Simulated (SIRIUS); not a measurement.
TiS in SIRIUS: convergence with density tolerance

Input of the first run (density tolerance 0.01); the others differ in this setting and in those tied to it:

sirius.json

```json
{
  "control": {
    "processing_unit": "cpu",
    "std_evp_solver_name": "lapack",
    "gen_evp_solver_name": "lapack",
    "verbosity": 2,
    "print_forces": true,
    "ortho_rf": true,
    "use_second_variation": true,
    "rmt_max": 3.0,
    "num_bands_to_print": 22,
    "save_wf": true
  },
  "parameters": {
    "electronic_structure_method": "full_potential_lapwlo",
    "xc_functionals": ["XC_LDA_X", "XC_LDA_C_PW"],
    "core_relativity": "dirac",
    "valence_relativity": "iora",
    "num_fv_states": 22,
    "smearing": "fermi_dirac",
    "smearing_width": 0.0018374661,
    "pw_cutoff": 20,
    "gk_cutoff": 3.74,
    "lmax_apw": 10,
    "lmax_rho": 8,
    "lmax_pot": 8,
    "num_mag_dims": 0,
    "auto_rmt": 0,
    "ngridk": [9, 9, 8],
    "shiftk": [0, 0, 0],
    "num_dft_iter": 80,
    "energy_tol": 0.01,
    "density_tol": 0.01,
    "use_symmetry": true
  },
  "settings": {"tol_ne": 1e-10},
  "iterative_solver": {"type": "exact"},
  "mixer": {"type": "anderson", "beta": 0.5, "max_history": 8},
  "unit_cell": {
    "lattice_vectors": [[6.1740579794, 0.0, 0.0], [-3.0870289898, 5.3468910546, 0.0], [0.0, 0.0, 6.0793663138]],
    "atom_types": ["S", "Ti"],
    "atom_files": {"S": "S.json", "Ti": "Ti.json"},
    "atoms": {"S": [[0.0, 0.0, 0.5]], "Ti": [[0.6666666667, 0.3333333333, 0.0]]}
  }
}
```

S.json

```json
{
  "name": "sulphur",
  "symbol": "S",
  "number": 16,
  "mass": 32.065,
  "rmin": 1e-06,
  "rmt": 2.25,
  "nrmt": 800,
  "rinf": 13.52,
  "core": "1s",
  "valence": [
    {"basis": [{"enu": 0.14, "dme": 0, "n": 0, "auto": 0}, {"enu": 0.14, "dme": 1, "n": 0, "auto": 0}]},
    {"l": 0, "n": 1, "basis": [{"enu": 0.1034, "dme": 0, "n": 0, "auto": 0}]},
    {"l": 1, "n": 2, "basis": [{"enu": 0.24, "dme": 0, "n": 0, "auto": 0}]},
    {"l": 2, "n": 3, "basis": [{"enu": 0.24, "dme": 0, "n": 0, "auto": 0}]},
    {"l": 3, "n": 4, "basis": [{"enu": 0.24, "dme": 0, "n": 0, "auto": 0}]}
  ],
  "lo": [
    {
      "l": 0,
      "basis": [{"enu": 0.1034, "dme": 0, "n": 0, "auto": 0}, {"enu": 0.1034, "dme": 1, "n": 0, "auto": 0}]
    },
    {
      "l": 0,
      "basis": [{"enu": 0.1034, "dme": 1, "n": 0, "auto": 0}, {"enu": 0.1034, "dme": 2, "n": 0, "auto": 0}]
    },
    {
      "l": 0,
      "basis": [{"enu": -7.2363, "dme": 0, "n": 2, "auto": 1}, {"enu": -7.2363, "dme": 1, "n": 2, "auto": 1}]
    },
    {
      "l": 0,
      "basis": [{"enu": 0.1034, "dme": 0, "n": 0, "auto": 0}, {"enu": 2.4738, "dme": 0, "n": 0, "auto": 0}]
    },
    {"l": 1, "basis": [{"enu": 0.24, "dme": 0, "n": 0, "auto": 0}, {"enu": 0.24, "dme": 1, "n": 0, "auto": 0}]},
    {
      "l": 1,
      "basis": [{"enu": -5.2482, "dme": 0, "n": 2, "auto": 1}, {"enu": -5.2482, "dme": 1, "n": 2, "auto": 1}]
    },
    {
      "l": 1,
      "basis": [{"enu": -5.2482, "dme": 1, "n": 2, "auto": 1}, {"enu": 0.24, "dme": 0, "n": 0, "auto": 0}]
    },
    {"l": 1, "basis": [{"enu": 0.24, "dme": 0, "n": 0, "auto": 0}, {"enu": 3.8746, "dme": 0, "n": 0, "auto": 0}]},
    {"l": 2, "basis": [{"enu": 0.24, "dme": 0, "n": 0, "auto": 0}, {"enu": 0.24, "dme": 1, "n": 0, "auto": 0}]},
    {"l": 2, "basis": [{"enu": 0.24, "dme": 1, "n": 0, "auto": 0}, {"enu": 0.24, "dme": 2, "n": 0, "auto": 0}]},
    {"l": 2, "basis": [{"enu": 0.24, "dme": 0, "n": 0, "auto": 0}, {"enu": 3.3215, "dme": 0, "n": 0, "auto": 0}]},
    {"l": 3, "basis": [{"enu": 0.24, "dme": 0, "n": 0, "auto": 0}, {"enu": 0.24, "dme": 1, "n": 0, "auto": 0}]}
  ],
  "free_atom": [... radial grid and density of the free atom, the start of the SCF ...]
}
```

The input Ti.json:

```json
{
  "name": "titanium",
  "symbol": "Ti",
  "number": 22,
  "mass": 47.867,
  "rmin": 1e-06,
  "rmt": 2.35,
  "nrmt": 800,
  "rinf": 17.51,
  "core": "1s2s2p",
  "valence": [
    {"basis": [{"enu": 0.14, "dme": 0, "n": 0, "auto": 0}, {"enu": 0.14, "dme": 1, "n": 0, "auto": 0}]},
    {"l": 0, "n": 1, "basis": [{"enu": 0.24, "dme": 0, "n": 0, "auto": 0}]},
    {"l": 1, "n": 2, "basis": [{"enu": 0.24, "dme": 0, "n": 0, "auto": 0}]},
    {"l": 2, "n": 3, "basis": [{"enu": 0.24, "dme": 0, "n": 0, "auto": 0}]},
    {"l": 3, "n": 4, "basis": [{"enu": 0.24, "dme": 0, "n": 0, "auto": 0}]}
  ],
  "lo": [
    {"l": 0, "basis": [{"enu": 0.24, "dme": 0, "n": 0, "auto": 0}, {"enu": 0.24, "dme": 1, "n": 0, "auto": 0}]},
    {
      "l": 0,
      "basis": [{"enu": -1.8803, "dme": 0, "n": 3, "auto": 1}, {"enu": -1.8803, "dme": 1, "n": 3, "auto": 1}]
    },
    {
      "l": 0,
      "basis": [{"enu": -1.8803, "dme": 1, "n": 3, "auto": 1}, {"enu": 0.24, "dme": 0, "n": 0, "auto": 0}]
    },
    {"l": 0, "basis": [{"enu": 0.24, "dme": 0, "n": 0, "auto": 0}, {"enu": 3.1372, "dme": 0, "n": 0, "auto": 0}]},
    {"l": 1, "basis": [{"enu": 0.24, "dme": 0, "n": 0, "auto": 0}, {"enu": 0.24, "dme": 1, "n": 0, "auto": 0}]},
    {
      "l": 1,
      "basis": [{"enu": -1.0203, "dme": 0, "n": 3, "auto": 1}, {"enu": -1.0203, "dme": 1, "n": 3, "auto": 1}]
    },
    {
      "l": 1,
      "basis": [{"enu": -1.0203, "dme": 1, "n": 3, "auto": 1}, {"enu": 0.24, "dme": 0, "n": 0, "auto": 0}]
    },
    {"l": 1, "basis": [{"enu": 0.24, "dme": 0, "n": 0, "auto": 0}, {"enu": 3.5718, "dme": 0, "n": 0, "auto": 0}]},
    {"l": 2, "basis": [{"enu": 0.24, "dme": 0, "n": 0, "auto": 0}, {"enu": 0.24, "dme": 1, "n": 0, "auto": 0}]},
    {"l": 2, "basis": [{"enu": 0.24, "dme": 1, "n": 0, "auto": 0}, {"enu": 0.24, "dme": 2, "n": 0, "auto": 0}]},
    {"l": 2, "basis": [{"enu": 0.24, "dme": 0, "n": 0, "auto": 0}, {"enu": 3.0648, "dme": 0, "n": 0, "auto": 0}]},
    {"l": 3, "basis": [{"enu": 0.24, "dme": 0, "n": 0, "auto": 0}, {"enu": 0.24, "dme": 1, "n": 0, "auto": 0}]},
    {"l": 3, "basis": [{"enu": 0.24, "dme": 0, "n": 0, "auto": 0}, {"enu": 3.3907, "dme": 0, "n": 0, "auto": 0}]}
  ],
  "free_atom": [... radial grid and density of the free atom, the start of the SCF ...]
}
```

sirius_start.json

```json
{
  "control": {
    "processing_unit": "cpu",
    "std_evp_solver_name": "lapack",
    "gen_evp_solver_name": "lapack",
    "verbosity": 1,
    "print_forces": false,
    "ortho_rf": true,
    "use_second_variation": true,
    "rmt_max": 3.0,
    "num_bands_to_print": 22,
    "save_wf": false
  },
  "parameters": {
    "electronic_structure_method": "full_potential_lapwlo",
    "xc_functionals": ["XC_LDA_X", "XC_LDA_C_PW"],
    "core_relativity": "dirac",
    "valence_relativity": "iora",
    "num_fv_states": 22,
    "smearing": "fermi_dirac",
    "smearing_width": 0.0055123983,
    "pw_cutoff": 20,
    "gk_cutoff": 3.0,
    "lmax_apw": 10,
    "lmax_rho": 8,
    "lmax_pot": 8,
    "num_mag_dims": 0,
    "auto_rmt": 0,
    "ngridk": [4, 4, 3],
    "shiftk": [0, 0, 0],
    "num_dft_iter": 30,
    "energy_tol": 0.01,
    "density_tol": 0.05,
    "use_symmetry": true
  },
  "settings": {"tol_ne": 1e-10},
  "iterative_solver": {"type": "exact"},
  "mixer": {"type": "anderson", "beta": 0.5, "max_history": 8},
  "unit_cell": {
    "lattice_vectors": [[6.1740579794, 0.0, 0.0], [-3.0870289898, 5.3468910546, 0.0], [0.0, 0.0, 6.0793663138]],
    "atom_types": ["S", "Ti"],
    "atom_files": {"S": "S.json", "Ti": "Ti.json"},
    "atoms": {"S": [[0.0, 0.0, 0.5]], "Ti": [[0.6666666667, 0.3333333333, 0.0]]}
  }
}
```

Potentials or basis: all-electron FP-LAPW, apw+lo standard.

Run with:

```console
$ OMP_NUM_THREADS=1 sirius.scf --input=sirius_start.json --output=start.json
$ OMP_NUM_THREADS=1 sirius.scf --input=sirius.json --output=output.json --task=1
```

The cell comes from a database or a generator and needn't be the stable form of this composition.

Hardware: 1 thread of Arm Neoverse V1, on a shared host.

| density tolerance | energy less the tightest run, at zero smearing (meV/atom) | SCF cycles | CPU time (s) | peak memory (GiB) |
| --- | --- | --- | --- | --- |
| 0.01 | 0.05 | 2 | 24 | 0.44 |
| 0.001 | 0.00 | 4 | 33 | 0.44 |
| 0.0001 | 0.00 | 5 | 38 | 0.44 |
| 1e-05 | 0.00 | 6 | 42 | 0.44 |
| 1e-06 | 0.00 | 8 | 52 | 0.45 |
| 1e-07 | 0.00 | 9 | 56 | 0.45 |

Against the tightest run, the energy stays within 1 meV/atom from 0.01 on. The tightest run that finished is the yardstick and may itself not be fully converged.
